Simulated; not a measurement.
This guess for Zr₃O is about to be relaxed.

```cif
data_structure
_symmetry_space_group_name_H-M 'P 1'
_symmetry_Int_Tables_number 1
_cell_length_a 4.8201
_cell_length_b 4.8201
_cell_length_c 4.8201
_cell_angle_alpha 140.767
_cell_angle_beta 100.553
_cell_angle_gamma 92.423
_cell_volume 66.51
loop_
_atom_site_label
_atom_site_type_symbol
_atom_site_fract_x
_atom_site_fract_y
_atom_site_fract_z
_atom_site_occupancy
Zr1 Zr 0.16900 0.66900 0.50000 1
Zr2 Zr 0.83100 0.33100 0.50000 1
Zr3 Zr 0.50000 0.00000 0.50000 1
O1 O 0.50000 0.50000 0.00000 1
```

These are results of DFT PBE, scalar-relativistic, plane waves, PAW, not measurements. Cutoff 420 eV, Gaussian smearing, Γ-centred meshes. Cell and atoms relax first on a coarse mesh and then on a finer one. In between, the cell is made exact in the group found at 0.06 Å. In metals the finer mesh still leaves noise of several meV/atom or more. The steps can't lower the symmetry of their start. No spin polarisation in the relaxation; trial moments died out in a coarse test.

A guess keeps its type if space group and coordination stay and the shape of the cell changes little (axis ratios within about 15 %, angles within 6°); the volume may change.

Question: Will the relaxed cell still be of the starting type?

Answer: It doesn't keep its type. The symmetry stays Immm (No. 71). The volume per atom grows by 8.6 %, from 16.6 to 18.1 Å³. The shortest distance goes from 1.62 Å (Zr–O) to 2.25 Å (Zr–O). Counting neighbours within 15 % of an atom's shortest distance, the start has O 2, Zr 2 and the end O 6, Zr 2. In detail, at the end around Zr on a site of symmetry mm2 lie 2 O at 2.25 Å and 12 Zr at 3.09–3.29 Å; Zr on a site of symmetry mmm has 2 O at 2.31 Å and 12 Zr at 3.21–3.29 Å; around O lie 6 Zr at 2.25–2.31 Å.

```
Zr O
1.0
    -1.64295    2.31380    4.74967
     1.64295   -2.31380    4.74967
     1.64295    2.31380   -4.74967
Zr O
3 1
Direct
  0.66251 0.16251 0.50000
  0.33749 0.83749 0.50000
  0.00000 0.50000 0.50000
  0.50000 0.50000 0.00000
```

The last run used an 18×18×18 mesh for its 4-atom cell and Gaussian smearing of 0.10 eV. A structure relaxed within its symmetry needn't be a true minimum. Another cell of Zr3O relaxed alike, in P6_322 (a cell as deposited in COD), lies 60 meV/atom lower, so this cell isn't the stable form at this level.

Wall times, where recorded: PBE single point (2 runs, 4 atoms), 5.2 to 18 s each; PBE cell relaxation (3 runs, 4 to 8 atoms), 1.7 to 8.6 min each. They ran on one thread of Arm Neoverse V2. Launch command: `dft run input.yaml --threads 1 --pin off --max-ram 2560MiB --backend cpu --events-out ev --progress --plain --runs-dir out`. Each time covers all that its run computed. The hosts were shared, and the program was a development build.
